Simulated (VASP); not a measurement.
MoSe2, 3 atoms in the cell. It takes space group R3m (No. 160, trigonal). Conventional cell: a = 3.292 Å, b = 3.292 Å, c = 19.392 Å, α = 90.00°, β = 90.00°, γ = 120.00°. Mo (site symmetry 3m) is surrounded by 6 Se at 2.49 Å. Around Se (site symmetry 3m) lie 3 Mo at 2.49 Å. Se (site symmetry 3m) is surrounded by 3 Mo at 2.49 Å. Measurements of this composition are mostly on another form, of space group No. 194.

* Program: VASP 6.6.1
* Task: single point
* Functional: PBEsol
* Potentials or basis: VASP PAW PBE potentials, release 64 (Mo_sv, Se)
* Cutoff: 520 eV
* k mesh: 7 × 7 × 7
* Occupations: gaussian, width 0.05 eV
* Spin: collinear spin, zero start
* Starting moments: [0.0, -0.0, -0.0] μB
* Dipole correction: no
* Further INCAR settings: ALGO = Normal; EDIFF = 1e-06; NBANDS = 24

Potentials or basis: VASP PAW PBE potentials, release 64 (Mo_sv, Se).

Command:

```bash
$ cat potpaw_PBE.64/Mo_sv/POTCAR potpaw_PBE.64/Se/POTCAR > POTCAR
$ mpirun -np 1 vasp_std > vasp.out
```

Hardware: 1 thread of AMD EPYC 9R45 96-Core Processor (Zen 5), with other jobs on the host.

**Question.** How long does it take, and how much memory?

**Answer.** It took 4.1 min on 1 thread of AMD EPYC 9R45 96-Core Processor (Zen 5) (shared host), peak memory 0.45 GiB. Counts: scf iterations 14, k points 44.
